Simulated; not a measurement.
SrFeO₃, space group Pm-3m, a band structure

Computed with the DFT code, driven from Python.

The script reads `srfeo3.xyz`:
```text
5
Lattice="3.82881379 0.0 0.0 0.0 3.82881379 0.0 0.0 0.0 3.82881379" Properties=species:S:1:pos:R:3:initial_magmoms:R:1 pbc="T T T"
Sr    0.00000000    0.00000000    0.00000000  0.00
Fe    1.91440690    1.91440690    1.91440690  3.50
O     0.00000000    1.91440690    1.91440690  0.00
O     1.91440690    0.00000000    1.91440690  0.00
O     1.91440690    1.91440690    0.00000000  0.00
```

Typed at the interpreter:
```pycon
>>> import dft as az
>>> import matplotlib.pyplot as plt
>>> import numpy as np
>>> from pymatgen.core import Structure
>>> cell = az.Crystal.from_extxyz('srfeo3.xyz')
>>> # high-symmetry points in fractions of the reciprocal vectors
>>> path = [
...     ('G', (0.0, 0.0, 0.0)),
...     ('X', (0.0, 0.5, 0.0)),
...     ('M', (0.5, 0.5, 0.0)),
...     ('G', (0.0, 0.0, 0.0)),
...     ('R', (0.5, 0.5, 0.5)),
...     ('X', (0.0, 0.5, 0.0)),
... ]
>>> model = (
...     cell.calculation()
...     .functional('pbe')
...     .spin('collinear')
...     .occupations('fermi_dirac', width=0.1)
...     .kpoints(6)
...     .hubbard('Fe', 'd', u_eff=3.0)
...     .band_structure([point for _, point in path], intervals=6)
...     .scf(extra_bands=8)
... )
>>> out = model.run(threads=1)
DeckWarning: basis.ecutwfc = 420 eV, auto-derived from the records' recommended cutoffs: set by Sr (normal level)
>>> r = out.report
>>> {key: value for key, value in r.items() if isinstance(value, (int, float)) and 'ev' in key}
{'gap_by_band_count_ev': -3.174699365781482, 'fermi_energy_ev': 10.852738895334646, 'harris_foulkes_ev': -9727.53210441569, 'free_energy_ev': -9727.532104412447, 'internal_energy_ev': -9727.51081103376, 'lagrangian_ev': -9727.532104412447, 'energy_sigma0_ev': -9727.521457723104, 'lagrangian_sigma0_ev': -9727.521457723104, 'lagrangian_above_aufbau_ev': -0.012769657954135195, 'entropy_ts_ev': 0.02129337868626447, 'loop_fermi_energy_ev': 10.852738895334646, 'occupations_fermi_energy_ev': 10.852738895334728}
>>> sorted(key for key in r if key.endswith('_ev'))
['eigenvalues_ev', 'energy_sigma0_ev', 'entropy_ts_ev', 'fermi_energy_ev', 'free_energy_ev', 'gap_by_band_count_ev', 'harris_foulkes_ev', 'internal_energy_ev', 'lagrangian_above_aufbau_ev', 'lagrangian_ev', 'lagrangian_sigma0_ev', 'loop_eigenvalues_ev', 'loop_fermi_energy_ev', 'occupations_fermi_energy_ev', 'residual_norms_ev']
>>> print('%-22s %14.5f eV' % ('F = E - TS', r['free_energy_ev']))
F = E - TS                -9727.53210 eV
>>> print('%-22s %14.5f eV' % ('E', r['internal_energy_ev']))
E                         -9727.51081 eV
>>> print('%-22s %14.5f eV' % ('Harris-Foulkes', r['harris_foulkes_ev']))
Harris-Foulkes            -9727.53210 eV
>>> print('%-22s %14.5f eV' % ('Fermi level', r['fermi_energy_ev']))
Fermi level                  10.85274 eV
>>> final = Structure(out.lattice.cell_ang, [s.symbol for s in out.lattice.sites], [s.position_frac for s in out.lattice.sites])
>>> # count neighbours out to a fixed multiple of the shortest distance
>>> for index, (site, neighbours) in enumerate(zip(final, final.get_all_neighbors(5.5))):
...     first = min(n.nn_distance for n in neighbours)
...     shell = [n for n in neighbours if n.nn_distance < 1.15 * first]
...     mean = sum(n.nn_distance for n in shell) / len(shell)
...     print(f'atom {index} {site.specie.symbol}: {len(shell)} neighbours within 1.15 of the shortest distance, mean {mean:.3f} A')
...
atom 0 Sr: 12 neighbours within 1.15 of the shortest distance, mean 2.707 A
atom 1 Fe: 6 neighbours within 1.15 of the shortest distance, mean 1.914 A
atom 2 O: 2 neighbours within 1.15 of the shortest distance, mean 1.914 A
atom 3 O: 2 neighbours within 1.15 of the shortest distance, mean 1.914 A
atom 4 O: 2 neighbours within 1.15 of the shortest distance, mean 1.914 A
>>> bands = out.band_structure()
>>> fermi = bands.fermi_energy_ev
>>> reciprocal = 2 * np.pi * np.linalg.inv(out.lattice.cell_ang).T
>>> steps = np.linalg.norm(np.diff(bands.kpoints_frac @ reciprocal, axis=0), axis=1)
>>> distance = np.concatenate([[0], np.cumsum(steps)])
>>> fig, ax = plt.subplots(figsize=(5, 4))
>>> for channel, colour in zip(bands.channels, ('C0', 'C3')):
...     ax.plot(distance, channel.eigenvalues_ev - fermi, colour, lw=1)
...
[<matplotlib.lines.Line2D object at 0x...>, <matplotlib.lines.Line2D object at 0x...>, <matplotlib.lines.Line2D object at 0x...>, <matplotlib.lines.Line2D object at 0x...>, <matplotlib.lines.Line2D object at 0x...>, <matplotlib.lines.Line2D object at 0x...>, <matplotlib.lines.Line2D object at [...]
[<matplotlib.lines.Line2D object at 0x...>, <matplotlib.lines.Line2D object at 0x...>, <matplotlib.lines.Line2D object at 0x...>, <matplotlib.lines.Line2D object at 0x...>, <matplotlib.lines.Line2D object at 0x...>, <matplotlib.lines.Line2D object at 0x...>, <matplotlib.lines.Line2D object at [...]
>>> ax.set_xticks(distance[::6], [label for label, _ in path])
[<matplotlib.axis.XTick object at 0x...>, <matplotlib.axis.XTick object at 0x...>, <matplotlib.axis.XTick object at 0x...>, <matplotlib.axis.XTick object at 0x...>, <matplotlib.axis.XTick object at 0x...>, <matplotlib.axis.XTick object at 0x...>]
>>> ax.set(ylim=(-8, 8), ylabel='E - E_F (eV)', xlim=(0, distance[-1]))
[(-8.0, 8.0), Text(0, 0.5, 'E - E_F (eV)'), (0.0, 5.382959424673135)]
>>> ax.grid(axis='x')
>>> fig.savefig('bands.png', dpi=100)
>>> first = bands.channels[0].eigenvalues_ev - fermi
>>> near = np.argsort(np.abs(first.mean(axis=0)))[:4]
>>> for band in sorted(near):
...     print(f'band {band + 1}: {first[:, band].min():.3f} to {first[:, band].max():.3f} eV')
...
band 22: -1.950 to -0.483 eV
band 23: -1.578 to -0.483 eV
band 24: -1.161 to 2.245 eV
band 25: -0.931 to 2.245 eV
```

What to keep in mind:
- Absolute energies stand on the zero of these potentials, so only differences at equal settings mean something. A total without «per atom» is that of the cell as typed.
- For a metal this k-point mesh is coarse: on a finer one energies can move by several to tens of meV an atom and pressures by half a GPa or more, differences at one mesh by less.
- Only differences from the Fermi energy are physical; the zero of the scale is a convention.
- A gap by band count of zero or less means overlapping bands, a metal.
- With one magnetic atom the cell can hold only ferromagnetic order.
- The bands listed are those of the first spin channel.
- This cell is a computed structure, which may not be the phase found in nature.
- Levels are Kohn-Sham eigenvalues on this mesh, without spin-orbit coupling.
- Warnings are shown shortened and without file and line.
- Finished in 49 s on 1 thread of Intel(R) Xeon(R) 6975P-C (Granite Rapids), on a shared host, peak memory 0.75 GiB.

(Lines on the test bed's own set-up are left out of the output.)
